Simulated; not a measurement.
AlAs:

```
CELL_PARAMETERS angstrom
0.00000 2.64846 2.64846
2.64846 0.00000 2.64846
2.64846 2.64846 0.00000
ATOMIC_POSITIONS crystal
As 0.00000 0.00000 0.00000
Al 0.50000 0.50000 0.50000
```

Measurements of this composition are mostly on another form, of space group No. 216.

Base run:

| Item | Value |
| --- | --- |
| Program | unnamed code |
| Functional | LDA |
| Potentials or basis | built-in PAW |
| Cutoff | 420 eV (not typed: the program's choice for these potentials) |
| k mesh | 7 × 7 × 7 |
| Occupations | fermi-dirac, width 0.05 eV |
| Spin | spin-orbit coupling, no magnetisation |

Its results: band gap on the k mesh none (metal or under the smearing width); pressure -4.0 GPa.

Task: The run is repeated on the same cell with these changes: functional from LDA to PBE. What comes out?

Result: Band gap on the k mesh none (metal or under the smearing width); pressure 0.3 GPa.

PBE binds less tightly than LDA, so the same cell stands under more pressure.

Caveats: the PAW data sets come from PBE, with cores solved anew for the run's functional, which leaves a small shift of forces and pressure (some runs).

Wall time of the runs with 2 atoms in the input: LDA band structure with spin-orbit coupling, 8.5 s; PBE band structure with spin-orbit coupling, 8.6 s. They ran on 2 threads of Arm Neoverse V1. Each time covers all that its run computed. The hosts were shared, so the times are rough. The program was a development build.
